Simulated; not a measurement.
# SnS (Herzenbergite): from the listed structure to its properties, part 2 of 4

This session takes SnS (Herzenbergite) and sets out to relax cell and atoms and repeat the electronic structure at other levels of theory.

DFT PBE+D3(BJ), scalar-relativistic, plane waves, PAW. Earlier steps stand in the parts before. Steps at another level of theory say so in their titles or inputs.

## 3. Full relaxation

The COD cell was measured well above room temperature, so it is larger than a cold one.

File input.yaml:

```yaml
crystal:
  lattice:
    - [2.074, -5.74, 0.0]
    - [2.074, 5.74, 0.0]
    - [0.0, 0.0, 4.177]
  atoms:
    - { symbol: Sn, position: [0.88, 0.12, 0.25] }
    - { symbol: Sn, position: [0.12, 0.88, 0.75] }
    - { symbol: S, position: [0.651, 0.349, 0.25] }
    - { symbol: S, position: [0.349, 0.651, 0.75] }
basis:
  ecutwfc: 420
kpoints:
  mp_grid: { grid: [8, 8, 8] }
hamiltonian:
  xc: pbe
  dispersion: d3bj
scf:
  occupations: { method: gaussian, width: 0.02 }
output:
  forces: true
  stress: true
  eigenvalues: true
  write_density: true
  write_potential: true
  elf: true
  volumetric_format: npy
relax:
  adjacent_minimum: "off"
  f_tol: 0.005
  max_steps: 80
  cell: { stress_tol: 0.05 }
```

Launch:

```console
$ dft run input.yaml --threads 4 --pin off --max-ram 10240MiB --backend cpu --events-out ev --progress --plain --runs-dir out
```

Output:

```text
Warning: RAYON_NUM_THREADS=4 ignored (pool sized by the plan → 4); use --threads N
Engine: dft, aarch64-unknown-linux-gnu
Pseudopotentials: kind: paw
Pseudopotential: Sn, paw, valence charge 14, recommended cutoff 420 eV (normal), Sn.paw
Pseudopotential: S, paw, valence charge 6, recommended cutoff 420 eV (normal), S.paw
Functional definition: PBE
  parameter kappa = 0.804
  parameter beta = 0.06672455060314922
  exchange = pbe_x(kappa = kappa, mu = beta*pi^2/3)
  correlation = pbe_c(beta = beta)
Crystal: 4 atoms, lattice volume = 99.452 Å³
Basis set: ecut = 420 eV, 1941 PW (Γ), exchange–correlation on 90×90×60 points (8 copies of the dense FFT grid, shifted against one another)
Bands: 24, of which v1, the nominal top of the filled ones, is band 20 counted from 1 (19 counted from 0)
Symmetry: 8 space group operations
Space group: Cmcm (ITA 63), of the structure as read, at distance tolerance 4.6e-5 Å
k-points: 105 of 512
Non-local potential: Sn, projectors of the file, l = 0: 2, l = 1: 2, l = 2: 2, l = 3: 2
Non-local potential: S, projectors of the file, l = 0: 2, l = 1: 2, l = 2: 2
PAW form: soft (Blöchl's): semilocal exchange-correlation on the pseudo side does not see the compensation charge
PAW one-centre angular grid: Sn, 590 points (default); XC on 64 Gauss nodes
PAW one-centre angular grid: S, 110 points (default); XC on 64 Gauss nodes
Initial density: superposition of atomic densities (neutral atoms: chi_scale 0, normalization atom), corrected by the library's trained network
Initial wavefunctions: pseudopotential atomic-orbital guess
Functional: x = pbe(κ = 0.804, μ = 0.2195149727645171), c = pbe(β = 0.06672455060314922)
SCF iter   1: F=—  HF=-13855.584080 eV  |F-HF|=—  |Δ(HF+E_count)|=         —  Δρ=1.42e-3  dr2=1.92e-3  ethr=1.77e-3  ⟨swp⟩=7.0  Hψ=12540  notcnv=0
preconditioner: auto → Resta (q_TF=auto, 2.344 Å⁻¹)  ε∞=3.2  [insulator: Δε(μ)=0.757 eV  Ē_g=16.039 eV  σ=0.020 eV  W_gap=1.00  n_scr=26 (ndim 8)  ℏωp=23.5 eV  f_vac=0.000  D(μ)=0.00/eV (n_scr^D=0)  ε∞_Penn≈3.2]
SCF iter   2: F=—  HF=-13855.583102 eV  |F-HF|=—  |Δ(HF+E_count)|=   9.78e-4  Δρ=7.44e-4  dr2=3.99e-4  ethr=4.81e-6  ⟨swp⟩=2.1  Hψ=5797  notcnv=0
SCF iter   3: F=—  HF=-13855.583357 eV  |F-HF|=—  |Δ(HF+E_count)|=   2.55e-4  Δρ=3.15e-4  dr2=7.12e-5  ethr=9.99e-7  ⟨swp⟩=2.0  Hψ=4620  notcnv=0
SCF iter   4: F=—  HF=-13855.583327 eV  |F-HF|=—  |Δ(HF+E_count)|=   3.02e-5  Δρ=8.36e-5  dr2=5.78e-6  ethr=1.78e-7  ⟨swp⟩=2.0  Hψ=3360  notcnv=0
SCF iter   5: F=—  HF=-13855.583329 eV  |F-HF|=—  |Δ(HF+E_count)|=   1.93e-6  Δρ=1.38e-5  dr2=2.71e-7  ethr=1.44e-8  ⟨swp⟩=2.0  Hψ=4620  notcnv=0
SCF iter   6: F=-13855.583329 eV  HF=-13855.583329 eV  |F-HF|=1.84e-8  |Δ(HF+E_count)|=   9.21e-8  Δρ=4.85e-6  dr2=2.03e-8  ethr=2.50e-10  ⟨swp⟩=10.3  Hψ=18057  notcnv=0
SCF 1 converged in 6 iterations: F = -13855.583329 eV  dr2 = 2.03e-8
relax step   1: F+E_penalty+E_count = -13855.58332880 eV  Δ(F+E_penalty+E_count) = +0.000e0 eV  max|allowed force component| = 4.204e-1 eV/Å  Δτ_max = 0.0000 Å  P = -3.536 GPa  Ω = 99.452 Å³  (6 SCF iters, dr2 threshold 1.00e-7 eV, accepted)
Crystal: 4 atoms, lattice volume = 90.252 Å³
Basis set: ecut = 420 eV, 1769 PW (Γ), exchange–correlation on 90×90×60 points (8 copies of the dense FFT grid, shifted against one another)
Initial density: handed on by an earlier stage of this run
Initial wavefunctions: those handed on with the density
iter 1 solved again at ethr=1.61e-4 eV; its pass at ethr=3.10e-3 eV (dr2=6.46e-2 eV) is discarded
SCF iter   1: F=—  HF=-13855.536459 eV  |F-HF|=—  |Δ(HF+E_count)|=         —  Δρ=9.45e-3  dr2=6.37e-2  ethr=1.61e-4  ⟨swp⟩=1.4  Hψ=16655  notcnv=0
preconditioner: auto → Resta (q_TF=auto, 2.382 Å⁻¹)  ε∞=3.2  [insulator: Δε(μ)=0.412 eV  Ē_g=16.572 eV  σ=0.020 eV  W_gap=1.00  n_scr=26 (ndim 8)  ℏωp=24.7 eV  f_vac=0.000  D(μ)=0.00/eV (n_scr^D=0)  ε∞_Penn≈3.2]
SCF iter   2: F=—  HF=-13855.523721 eV  |F-HF|=—  |Δ(HF+E_count)|=   1.27e-2  Δρ=5.14e-3  dr2=1.76e-2  ethr=1.59e-4  ⟨swp⟩=3.0  Hψ=4912  notcnv=0
SCF iter   3: F=—  HF=-13855.520534 eV  |F-HF|=—  |Δ(HF+E_count)|=   3.19e-3  Δρ=1.02e-3  dr2=1.13e-3  ethr=4.41e-5  ⟨swp⟩=2.7  Hψ=3589  notcnv=0
SCF iter   4: F=—  HF=-13855.520399 eV  |F-HF|=—  |Δ(HF+E_count)|=   1.35e-4  Δρ=1.92e-4  dr2=2.45e-5  ethr=2.82e-6  ⟨swp⟩=2.1  Hψ=4425  notcnv=0
SCF iter   5: F=—  HF=-13855.520393 eV  |F-HF|=—  |Δ(HF+E_count)|=   5.33e-6  Δρ=3.69e-5  dr2=1.12e-6  ethr=6.13e-8  ⟨swp⟩=2.0  Hψ=3892  notcnv=0
SCF iter   6: F=-13855.520394 eV  HF=-13855.520394 eV  |F-HF|=4.37e-8  |Δ(HF+E_count)|=   7.79e-7  Δρ=7.57e-6  dr2=4.54e-8  ethr=1.00e-9  ⟨swp⟩=11.8  Hψ=20530  notcnv=0
SCF 2 converged in 6 iterations: F = -13855.520394 eV  dr2 = 4.54e-8
relax step   2: F+E_penalty+E_count = -13855.52039402 eV  Δ(F+E_penalty+E_count) = +6.293e-2 eV  max|allowed force component| = 6.755e-1 eV/Å  Δτ_max = 0.1756 Å  P = +3.826 GPa  Ω = 90.252 Å³  energy of the carried Pulay correction = +1.612e-3 eV  (6 SCF iters, dr2 threshold 4.00e-7 eV, rejected (line search))
Crystal: 4 atoms, lattice volume = 94.026 Å³
Basis set: ecut = 420 eV, 1837 PW (Γ), exchange–correlation on 90×90×60 points (8 copies of the dense FFT grid, shifted against one another)
iter 1 solved again at ethr=1.30e-4 eV; its pass at ethr=3.10e-3 eV (dr2=5.19e-2 eV) is discarded
SCF iter   1: F=—  HF=-13855.680394 eV  |F-HF|=—  |Δ(HF+E_count)|=         —  Δρ=7.41e-3  dr2=5.17e-2  ethr=1.30e-4  ⟨swp⟩=2.0  Hψ=16709  notcnv=0
preconditioner: auto → Resta (q_TF=auto, 2.366 Å⁻¹)  ε∞=3.2  [insulator: Δε(μ)=0.454 eV  Ē_g=16.197 eV  σ=0.020 eV  W_gap=1.00  n_scr=26 (ndim 8)  ℏωp=24.2 eV  f_vac=0.000  D(μ)=0.00/eV (n_scr^D=0)  ε∞_Penn≈3.2]
SCF iter   2: F=—  HF=-13855.671469 eV  |F-HF|=—  |Δ(HF+E_count)|=   8.92e-3  Δρ=3.88e-3  dr2=1.05e-2  ethr=1.29e-4  ⟨swp⟩=2.6  Hψ=4230  notcnv=0
SCF iter   3: F=—  HF=-13855.670460 eV  |F-HF|=—  |Δ(HF+E_count)|=   1.01e-3  Δρ=1.02e-3  dr2=9.02e-4  ethr=2.62e-5  ⟨swp⟩=2.0  Hψ=3003  notcnv=0
SCF iter   4: F=—  HF=-13855.670464 eV  |F-HF|=—  |Δ(HF+E_count)|=   3.79e-6  Δρ=1.38e-4  dr2=1.56e-5  ethr=2.25e-6  ⟨swp⟩=2.9  Hψ=4804  notcnv=0
SCF iter   5: F=—  HF=-13855.670402 eV  |F-HF|=—  |Δ(HF+E_count)|=   6.13e-5  Δρ=3.14e-5  dr2=9.96e-7  ethr=3.90e-8  ⟨swp⟩=2.0  Hψ=4395  notcnv=0
SCF iter   6: F=—  HF=-13855.670405 eV  |F-HF|=—  |Δ(HF+E_count)|=   2.72e-6  Δρ=7.72e-6  dr2=7.46e-8  ethr=2.49e-9  ⟨swp⟩=2.0  Hψ=4232  notcnv=0
SCF iter   7: F=—  HF=-13855.670405 eV  |F-HF|=—  |Δ(HF+E_count)|=   3.79e-8  Δρ=2.79e-6  dr2=1.08e-8  ethr=1.86e-10  ⟨swp⟩=3.0  Hψ=4717  notcnv=0
SCF iter   8: F=—  HF=-13855.670405 eV  |F-HF|=—  |Δ(HF+E_count)|=  1.46e-11  Δρ=6.11e-7  dr2=5.63e-10  ethr=2.71e-11  ⟨swp⟩=2.0  Hψ=3579  notcnv=0
SCF iter   9: F=-13855.670405 eV  HF=-13855.670405 eV  |F-HF|=1.27e-11  |Δ(HF+E_count)|=  3.67e-10  Δρ=1.48e-7  dr2=2.11e-11  ethr=1.00e-12  ⟨swp⟩=5.2  Hψ=13341  notcnv=0
SCF 3 converged in 9 iterations: F = -13855.670405 eV  dr2 = 2.11e-11
relax step   3: F+E_penalty+E_count = -13855.67040507 eV  Δ(F+E_penalty+E_count) = -8.708e-2 eV  max|allowed force component| = 5.178e-2 eV/Å  Δτ_max = 0.0462 Å  P = -0.550 GPa  Ω = 94.026 Å³  energy of the carried Pulay correction = +9.320e-4 eV  (9 SCF iters, accepted)
Crystal: 4 atoms, lattice volume = 93.446 Å³
Basis set: ecut = 420 eV, 1829 PW (Γ), exchange–correlation on 90×90×60 points (8 copies of the dense FFT grid, shifted against one another)
iter 1 solved again at ethr=1.01e-6 eV; its pass at ethr=3.10e-3 eV (dr2=4.03e-4 eV) is discarded
SCF iter   1: F=—  HF=-13855.672558 eV  |F-HF|=—  |Δ(HF+E_count)|=         —  Δρ=4.61e-4  dr2=3.09e-4  ethr=1.01e-6  ⟨swp⟩=2.9  Hψ=15886  notcnv=0
preconditioner: auto → Resta (q_TF=auto, 2.369 Å⁻¹)  ε∞=3.2  [insulator: Δε(μ)=0.359 eV  Ē_g=16.285 eV  σ=0.020 eV  W_gap=1.00  n_scr=26 (ndim 8)  ℏωp=24.3 eV  f_vac=0.000  D(μ)=0.00/eV (n_scr^D=0)  ε∞_Penn≈3.2]
SCF iter   2: F=—  HF=-13855.672449 eV  |F-HF|=—  |Δ(HF+E_count)|=   1.09e-4  Δρ=2.62e-4  dr2=8.84e-5  ethr=7.73e-7  ⟨swp⟩=1.5  Hψ=2615  notcnv=0
SCF iter   3: F=—  HF=-13855.672437 eV  |F-HF|=—  |Δ(HF+E_count)|=   1.17e-5  Δρ=5.15e-5  dr2=3.48e-6  ethr=2.21e-7  ⟨swp⟩=2.1  Hψ=3299  notcnv=0
SCF iter   4: F=-13855.672438 eV  HF=-13855.672438 eV  |F-HF|=1.09e-7  |Δ(HF+E_count)|=   9.29e-7  Δρ=1.71e-5  dr2=2.99e-7  ethr=1.00e-9  ⟨swp⟩=12.3  Hψ=21623  notcnv=0
SCF 4 converged in 4 iterations: F = -13855.672438 eV  dr2 = 2.99e-7
  Residual-converged pass: ⟨swp⟩=1.1  Hψ=2946  notcnv=0  max |occ|·‖R‖ = 7.0e-9 eV (tolerance 1.0e-8 eV)  dr2=2.99e-7  dr2_onsite=7.97e-9  max |Δocc| = 5.8e-44
relax step   4: F+E_penalty+E_count = -13855.67243792 eV  Δ(F+E_penalty+E_count) = -2.033e-3 eV  max|allowed force component| = 3.845e-2 eV/Å  Δτ_max = 0.0095 Å  P = +0.032 GPa  Ω = 93.446 Å³  energy of the carried Pulay correction = +1.035e-3 eV  (4 SCF iters, dr2 threshold 4.00e-7 eV, accepted)
Crystal: 4 atoms, lattice volume = 93.524 Å³
iter 1 solved again at ethr=7.07e-8 eV; its pass at ethr=3.10e-3 eV (dr2=2.83e-5 eV) is discarded
SCF iter   1: F=—  HF=-13855.672980 eV  |F-HF|=—  |Δ(HF+E_count)|=         —  Δρ=1.68e-4  dr2=3.85e-5  ethr=7.07e-8  ⟨swp⟩=3.0  Hψ=15758  notcnv=0
preconditioner: auto → Resta (q_TF=auto, 2.368 Å⁻¹)  ε∞=3.2  [insulator: Δε(μ)=0.350 eV  Ē_g=16.279 eV  σ=0.020 eV  W_gap=1.00  n_scr=26 (ndim 8)  ℏωp=24.3 eV  f_vac=0.000  D(μ)=0.00/eV (n_scr^D=0)  ε∞_Penn≈3.2]
SCF iter   2: F=—  HF=-13855.672916 eV  |F-HF|=—  |Δ(HF+E_count)|=   6.35e-5  Δρ=9.20e-5  dr2=1.05e-5  ethr=7.07e-8  ⟨swp⟩=1.7  Hψ=2683  notcnv=0
SCF iter   3: F=-13855.672914 eV  HF=-13855.672914 eV  |F-HF|=1.33e-7  |Δ(HF+E_count)|=   2.21e-6  Δρ=1.60e-5  dr2=3.78e-7  ethr=1.00e-9  ⟨swp⟩=9.5  Hψ=20003  notcnv=0
SCF 5 converged in 3 iterations: F = -13855.672914 eV  dr2 = 3.78e-7
relax step   5: F+E_penalty+E_count = -13855.67291375 eV  Δ(F+E_penalty+E_count) = -4.758e-4 eV  max|allowed force component| = 2.056e-2 eV/Å  Δτ_max = 0.0002 Å  P = -0.020 GPa  Ω = 93.524 Å³  energy of the carried Pulay correction = +1.021e-3 eV  (3 SCF iters, dr2 threshold 4.00e-7 eV, accepted)
Crystal: 4 atoms, lattice volume = 93.419 Å³
iter 1 solved again at ethr=2.18e-8 eV; its pass at ethr=3.10e-3 eV (dr2=8.74e-6 eV) is discarded
SCF iter   1: F=—  HF=-13855.673117 eV  |F-HF|=—  |Δ(HF+E_count)|=         —  Δρ=1.19e-4  dr2=1.30e-5  ethr=2.18e-8  ⟨swp⟩=3.0  Hψ=15586  notcnv=0
preconditioner: auto → Resta (q_TF=auto, 2.369 Å⁻¹)  ε∞=3.2  [insulator: Δε(μ)=0.328 eV  Ē_g=16.280 eV  σ=0.020 eV  W_gap=1.00  n_scr=26 (ndim 8)  ℏωp=24.3 eV  f_vac=0.000  D(μ)=0.00/eV (n_scr^D=0)  ε∞_Penn≈3.2]
SCF iter   2: F=—  HF=-13855.673059 eV  |F-HF|=—  |Δ(HF+E_count)|=   5.76e-5  Δρ=5.94e-5  dr2=2.05e-6  ethr=2.18e-8  ⟨swp⟩=2.7  Hψ=4239  notcnv=0
SCF iter   3: F=—  HF=-13855.673059 eV  |F-HF|=—  |Δ(HF+E_count)|=   2.02e-7  Δρ=1.68e-5  dr2=1.79e-7  ethr=5.12e-9  ⟨swp⟩=2.1  Hψ=3342  notcnv=0
SCF iter   4: F=-13855.673059 eV  HF=-13855.673059 eV  |F-HF|=5.53e-10  |Δ(HF+E_count)|=   3.85e-8  Δρ=2.43e-6  dr2=8.09e-9  ethr=1.04e-10  ⟨swp⟩=10.2  Hψ=17351  notcnv=0
SCF 6 converged in 4 iterations: F = -13855.673059 eV  dr2 = 8.09e-9
relax step   6: F+E_penalty+E_count = -13855.67305918 eV  Δ(F+E_penalty+E_count) = -1.454e-4 eV  max|allowed force component| = 3.898e-3 eV/Å  Δτ_max = 0.0026 Å  P = -0.003 GPa  Ω = 93.419 Å³  energy of the carried Pulay correction = +1.039e-3 eV  (4 SCF iters, dr2 threshold 4.17e-8 eV, accepted)
Initial wavefunctions: pseudopotential atomic-orbital guess (no wavefunctions were taken with the density)
iter 1 solved again at ethr=1.97e-7 eV; its pass at ethr=3.10e-3 eV (dr2=7.88e-5 eV) is discarded
SCF iter   1: F=—  HF=-13855.672081 eV  |F-HF|=—  |Δ(HF+E_count)|=         —  Δρ=5.42e-5  dr2=3.90e-7  ethr=1.97e-7  ⟨swp⟩=3.1  Hψ=18959  notcnv=0
preconditioner: auto → Resta (q_TF=auto, 2.369 Å⁻¹)  ε∞=3.2  [insulator: Δε(μ)=0.328 eV  Ē_g=16.281 eV  σ=0.020 eV  W_gap=1.00  n_scr=26 (ndim 8)  ℏωp=24.3 eV  f_vac=0.000  D(μ)=0.00/eV (n_scr^D=0)  ε∞_Penn≈3.2]
SCF iter   2: F=—  HF=-13855.672027 eV  |F-HF|=—  |Δ(HF+E_count)|=   5.41e-5  Δρ=2.71e-5  dr2=1.04e-7  ethr=9.75e-10  ⟨swp⟩=2.1  Hψ=4622  notcnv=0
SCF iter   3: F=—  HF=-13855.672027 eV  |F-HF|=—  |Δ(HF+E_count)|=   3.17e-7  Δρ=4.98e-6  dr2=7.12e-9  ethr=2.59e-10  ⟨swp⟩=2.0  Hψ=4620  notcnv=0
SCF iter   4: F=—  HF=-13855.672027 eV  |F-HF|=—  |Δ(HF+E_count)|=   9.99e-9  Δρ=6.23e-7  dr2=4.36e-10  ethr=1.78e-11  ⟨swp⟩=2.0  Hψ=3570  notcnv=0
SCF iter   5: F=-13855.672027 eV  HF=-13855.672027 eV  |F-HF|=9.09e-12  |Δ(HF+E_count)|=  4.91e-11  Δρ=1.55e-7  dr2=2.02e-11  ethr=1.00e-12  ⟨swp⟩=5.3  Hψ=13502  notcnv=0
SCF 7 converged in 5 iterations: F = -13855.672027 eV  dr2 = 2.02e-11
relax step   7: F+E_penalty+E_count = -13855.67202705 eV  Δ(F+E_penalty+E_count) = +1.032e-3 eV  max|allowed force component| = 4.169e-3 eV/Å  Δτ_max = 0.0000 Å  P = -0.002 GPa  Ω = 93.419 Å³  stress off target by 2.15e-2 GPa  SCF on the basis re-selected at this cell (its energy is not comparable with the rows above)  (5 SCF iters)
basis re-selected at this cell: Δ(F+E_penalty+E_count) = +1.032e-3 eV, ΔP = +0.001 GPa vs the last step (what re-selecting the basis moved, of the pressure what is left beyond the Pulay correction that the steps carried, after the strain that the cell walked since its last selection, with what the two solves' SCF thresholds leave and, on support functions, any second-order correction that the steps lacked; it is no measure of the basis error at this ecutwfc). This SCF's stress stands 2.15e-2 GPa from its target on what of the cell is left free (relax.cell.stress_tol is 5.00e-2 GPa) and its largest allowed force component is 4.17e-3 eV/Å (relax.f_tol is 5.00e-3 eV/Å): within both
SCF converged after 5 iterations
Free energy (F): -13855.672027 eV
Harris-Foulkes:  -13855.672027 eV  (|F-HF|=9.09e-12)
Internal energy: -13855.672027 eV  (E = F + TS)
E sigma→0 (E₀):  -13855.672027 eV
Fermi energy:    9.025521 eV
--- Per-component energies (eV) ---
  E_band       = -184.438759
  E_kinetic    = 584.624452
  E_local      = -2074.140228  (includes V_loc(G=0)·N_el)
  E_nonlocal   = -8.236827
  E_hartree    = 1196.482302
  E_xc         = -961.151522
  E_vxc        = -368.625671  (∫ρ·V_xc dr)
  E_paw        = -9467.529735  (= ΣΔE_a)
  E_vpaw       = -711.025011  (= ΣTr[D̂ρ^β])
  E_aug_tail   = 0.000002  (compensation charges beyond the density's cutoff)
  E_ewald      = -3124.308558
  E_disp       = -1.411913  (pairwise vdW)
  E_smearing   = -0.000000  (= −TS)
  E_closure    = -0.000000  (closes the sum)
  Σ components = -13855.672027   (vs F -13855.672027, Δ=0.00e0)
--- Forces (eV/Å), atoms counted from 1 ---
  atom   1  Sn     0.00000000    -0.00416939     0.00000000
  atom   2  Sn     0.00000000     0.00416939     0.00000000
  atom   3  S      0.00000000     0.00182310     0.00000000
  atom   4  S      0.00000000    -0.00182310     0.00000000
  max |Σ_I F_I| component: 0.00e0 eV/Å
--- Stress (GPa, compression-positive) ---
       -0.004339       0.000000       0.000000
        0.000000       0.019474       0.000000
        0.000000       0.000000      -0.021528
  P = ⅓ Tr σ = -0.0021 GPa (-0.021 kbar)
--- Band table (eV; the first three rows and the last of 105) ---
  k-point 0: bands = ["-12.5821", "-12.5789", "-12.5539", "-12.5529", "-12.5512", "-12.5478", "-12.5153", "-12.5087", "-12.5054", "-12.4638", "-5.1680", "-3.3021", "2.8997", "3.1186", "4.1035", "4.9805", "5.3722", "6.2154", "6.7437", "8.1272", "12.3745", "12.9314", "13.0304", "13.6433"]
  k-point 1: bands = ["-12.5775", "-12.5772", "-12.5571", "-12.5564", "-12.5539", "-12.5404", "-12.5152", "-12.5076", "-12.5045", "-12.4672", "-5.0743", "-3.3079", "2.4724", "3.1551", "3.8209", "5.3290", "5.4894", "6.3141", "7.0049", "8.0393", "12.2611", "12.5072", "13.1145", "13.2924"]
  k-point 2: bands = ["-12.5736", "-12.5699", "-12.5620", "-12.5600", "-12.5554", "-12.5288", "-12.5159", "-12.5051", "-12.5027", "-12.4763", "-4.8050", "-3.3660", "1.7976", "2.7645", "3.7960", "5.7488", "5.8214", "6.5657", "7.5582", "7.8849", "11.4194", "11.5131", "11.7834", "12.6466"]
  k-point 104: bands = ["-12.5694", "-12.5694", "-12.5641", "-12.5641", "-12.5408", "-12.5408", "-12.5060", "-12.5060", "-12.4877", "-12.4877", "-3.8776", "-3.8776", "0.8679", "0.8679", "6.5884", "6.5884", "6.8049", "6.8049", "7.7648", "7.7648", "10.8108", "10.8108", "11.2688", "11.2688"]
--- Relaxed structure (6 steps of the walk, 5 accepted, 1 SCFs on fresh bases) ---
  F+E_penalty+E_count = -13855.67202705 eV   max|allowed force component| = 4.169e-3 eV/Å   (the final SCF, on the basis selected at the relaxed cell)
  cell:  # Å, volume = 93.4195 Å³
    - [2.027446445033149, -5.672633107579725, 0.0]
    - [2.027446445033149, 5.672633107579725, 0.0]
    - [0.0, 0.0, 4.0613781566332054]
  atoms:
    - { symbol: Sn, position: [0.8768308785336851, 0.12316912146631487, 0.25] }
    - { symbol: Sn, position: [0.12316912146631487, 0.8768308785336851, 0.7500000000000001] }
    - { symbol: S, position: [0.6478333129826941, 0.35216668701730597, 0.25] }
    - { symbol: S, position: [0.35216668701730597, 0.6478333129826941, 0.7500000000000001] }
```

Wall time 32 s (4 threads of Arm Neoverse V1, shared host); peak memory 0.57 GiB.

The steps of the relaxation:

```
step  energy from step 1 (eV/cell)  largest force component (eV/Å)  pressure (GPa)  volume (Å³)
   1                        0.0000                          0.4204           -3.54        99.45
   2                        0.0629                          0.6755            3.83        90.25
   3                       -0.0871                          0.0518           -0.55        94.03
   4                       -0.0891                          0.0384            0.03        93.45
   5                       -0.0896                          0.0206           -0.02        93.52
   6                       -0.0897                          0.0039            0.00        93.42
   7                       -0.0887                          0.0042            0.00        93.42
```

Step 1 is the start. Step 7 repeats the geometry before it on a plane-wave basis chosen anew for that cell, so its energy need not be comparable with the rows above. Step 2 was tried and not accepted.

Lengths and angles in the start's conventional setting:

|  | before | after | change |
| --- | --- | --- | --- |
| a (Å) | 4.148 | 4.055 | -2.2 % |
| b (Å) | 11.480 | 11.345 | -1.2 % |
| c (Å) | 4.177 | 4.061 | -2.8 % |
| volume (Å³/atom) | 24.86 | 23.35 | -6.1 % |
| shortest distance (Å) | 2.629 | 2.598 | -1.2 % |
| space group (0.01 Å) | Cmcm | Cmcm | same |

The run keeps the 8 symmetry operations of the start, so it could not have lowered the symmetry.

Axes a, b and c in the maps are those of this run's conventional cell (a, b, c = 4.055, 11.345, 4.061 Å).

Density in a lattice plane of the grid's cell (edges 11.35 and 4.06 Å, at 0.000 of the third edge), which holds Sn and S.

Ten even steps from '0' (0.03 e/Å³) to '9' (15.60 e/Å³):
```
000000000000000000001310
000000000000000000003940
000000000000000000001310
000000000000000000000000
001310000000000000000000
004930000000000000000000
001310000000000000000000
000000000000000000000000
```
Columns run along the first of these edges and rows up along the second, over one cell in 24 and 8 even steps from the bottom left corner. Atoms in the plane (fractional): Sn at (0.12, 0.25), Sn at (0.88, 0.75), S at (0.35, 0.25), S at (0.65, 0.75).

ELF in the same plane.

Ten even steps from ' ' (0.00) to '@' (0.86):
```
==........    ..----..    ##@@%%##@@**::::..::++
**..                    ..%%@@::  @@##--      ==
==........    ..----..    ##@@%%##@@**::::..::++
::====--::::--##@@@@##::  ::##@@@@##--::::--====
==++::..::::**@@##%%@@##    ..----..    ........
**==      --##@@  ::@@%%..                    ..
==++::..::::**@@##%%@@##    ..----..    ........
::====--::::--##@@@@##::  ::##@@@@##--::::--====
```
Columns run along the first of these edges and rows up along the second, over one cell in 24 and 8 even steps from the bottom left corner. Atoms in the plane (fractional): Sn at (0.12, 0.25), Sn at (0.88, 0.75), S at (0.35, 0.25), S at (0.65, 0.75).

Both are smooth fields of the valence electrons: close to the nuclei they are not physical.

Maxima of ELF outside the ion cores: 0.87 in the shell around S, 0.8 Å from S; 0.53 beside Sn, off the lines to its neighbours, 1.4 Å from Sn.

[end of part 2 of 4]
